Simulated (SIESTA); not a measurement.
# ZrO2 under changes of volume

One of the cells (11.278 Å³/atom); the others are scaled copies at fixed shape and fractional positions:

```
Zr O
1.0
     5.26000    0.00000    0.00000
     0.00000    5.06800    0.00000
     0.00000    0.00000    5.07700
Zr O
4 8
Direct
  0.53000 0.73300 0.25000
  0.47000 0.26700 0.75000
  0.03000 0.26700 0.25000
  0.97000 0.73300 0.75000
  0.72900 0.46300 0.50000
  0.27100 0.53700 0.00000
  0.22900 0.53700 0.50000
  0.77100 0.46300 0.00000
  0.86100 0.93200 0.39400
  0.13900 0.06800 0.89400
  0.36100 0.06800 0.39400
  0.63900 0.93200 0.89400
```

Measurements of this composition are mostly on another form, of space group No. 14.

```yaml
Program: SIESTA 5.4.2
Functional: LDA
Potentials_or_basis: PseudoDojo 0.4 standard (LDA files)
Basis: DZP (energy shift 0.003 Ry; two zetas on semicore shells)
Grid_cutoff: 800 Ry
Energy_shift: 0.003 Ry
k_mesh: 4 × 4 × 4
Occupations: fermi-dirac, width 0.05 eV
Spin: no spin polarisation
```

| volume (Å³/atom) | energy over the lowest point (meV/atom) | pressure (GPa) | gap on the mesh (eV) | largest force (eV/Å) |
| --- | --- | --- | --- | --- |
| 10.602 | 32.61 | 17.1 | 3.80 | 0.480 |
| 10.827 | 13.28 | 10.5 | 3.73 | 0.395 |
| 11.053 | 2.70 | 4.6 | 3.66 | 0.321 |
| 11.278 | 0.00 | -0.7 | 3.59 | 0.260 |
| 11.504 | 4.38 | -5.5 | 3.52 | 0.216 |
| 11.730 | ? | ? | ? | ? |
| 11.955 | 31.63 | -13.6 | 3.38 | 0.241 |

Q: What does the run at 11.730 Å³/atom give?

A: Energy over the lowest point 15.13 meV/atom; pressure -9.7 GPa; gap on the mesh 3.45 eV; largest force 0.211 eV/Å.

Worked out: A Birch-Murnaghan fit of order 3 (a polynomial in V^(-2/3)) to the other rows has its minimum at 11.25 Å³/atom with B0 = V·E''(V) = 254 GPa and B' = 4.3 at fixed shape and positions, which overstates the stiffness. It gives 15.18 meV/atom at 11.730 Å³/atom, against the run's 15.13, and -dE/dV = -9.8 GPa, against -9.7. A straight line through the other rows of the gap, of slope -3.5 eV per unit of ln V, gives 3.45 eV, against the run's 3.45.

Energies are extrapolated to zero smearing.

Caveats: the basis of atomic orbitals isn't converged, which shifts pressures, moduli and gaps.

A mesh can miss the band edges. Spin-orbit coupling on Zr is left out.

Timing: 7 timed runs behind this (LDA single point; inputs of 12 atoms) took 3.5 to 3.9 min of wall time each (median 3.8 min), on one thread of Arm Neoverse V2. Launch command of the longest: `siesta < ZrO2.fdf > ZrO2.out 2>&1`. The hosts were shared, so the times are rough.
